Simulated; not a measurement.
A 2-atom cell of CsI (Fm-3m) from a materials database, relaxed with r2SCAN, was run under altered settings. All numbers are computed, without spin polarisation but where a row says otherwise.

```xyz
2
Lattice="0.0000 3.8928 3.8928 3.8928 0.0000 3.8928 3.8928 3.8928 0.0000" Properties=species:S:1:pos:R:3 pbc="T T T"
Cs    0.0000    0.0000    0.0000
I     3.8928    3.8928    3.8928
```

The base run's other keys:
```yaml
kpoints:
  mp_grid: { grid: [4, 4, 4] }
hamiltonian:
  xc: r2scan
scf:
  occupations: { method: fixed }
  n_extra_bands: 4
```

It takes 6 iterations with 2975 plane waves at 500 eV and 8 k points, and leaves a mean stress of +0.01 GPa. The gap over this mesh is 4.478 eV. It ran on 4 threads of Intel(R) Xeon(R) Processor @ 2.50GHz (Skylake/Cascade Lake), on a shared host.

Outcomes, with energy and stress as changes against the base:
```
                               setting            outcome  ΔF (meV/atom)  Δ mean stress (GPa)  gap on the mesh (eV)  iterations  wall time
                      basis.xc_grid: 1          converged           +0.1                 0.00                 4.478           6      2.3 s
scf.occupations: methfessel_paxton 0.5          converged            0.0                 0.00                 4.478           6      3.7 s
                    scf.mixing.ndim: 1          converged            0.0                 0.00                 4.478          15      5.3 s
scf.occupations: methfessel_paxton 0.2          converged            0.0                 0.00                 4.478           6      3.5 s
             scf.occupations: cold 0.2          converged            0.0                 0.00                 4.478           6      3.8 s
          hamiltonian.dispersion: d3bj  converged, warned            -92                -0.27                 4.478           6      3.7 s
                    basis.ecutwfc: 300  converged, warned            +51                +0.01                 4.476           6      2.2 s
                  scf.mixing.beta: 1.0          converged            0.0                 0.00                 4.478           6      3.8 s
       kpoints.mp_grid.grid: [5, 5, 5]          converged           -0.1                 0.00                 4.478           6      4.1 s
        scf.occupations: gaussian 0.05          converged            0.0                 0.00                 4.478           6      3.9 s
         hamiltonian.dispersion: rvv10          converged              –                -0.44                 4.349           6      7.7 s
                scf.mixing.beta: 0.005          converged            0.0                 0.00                 4.478          12      5.2 s
```
A dash marks a value that wasn't obtained or can't be compared. Stress is positive in compression. The base took 4.4 s.

- hamiltonian.dispersion: d3bj. The free energy moves by -92 meV an atom, the mean stress by -0.27 GPa and the gap on the mesh by 0.000 eV (to 4.478). A pairwise correction adds to energy, forces and stress and leaves the bands alone. Warned: dispersion damping borrowed.
- basis.ecutwfc: 300. 1411 plane waves in place of 2975. The free energy moves by +51 meV an atom, the mean stress by +0.01 GPa and the gap on the mesh by -0.002 eV (to 4.476). The basis is too small: these are errors of the cutoff. Warned: cutoff below recommended.
- hamiltonian.dispersion: rvv10. The mean stress moves by -0.44 GPa and the gap on the mesh by -0.129 eV (to 4.349).

Within 1 meV an atom, 0.1 GPa and 0.005 eV of the base stay: basis.xc_grid: 1; scf.occupations: methfessel_paxton 0.5; scf.mixing.ndim: 1; scf.occupations: methfessel_paxton 0.2; scf.occupations: cold 0.2; scf.mixing.beta: 1.0; kpoints.mp_grid.grid: [5, 5, 5]; scf.occupations: gaussian 0.05; scf.mixing.beta: 0.005.

Spin-orbit coupling is left out, which matters wherever the heavy atoms make up the band edges.
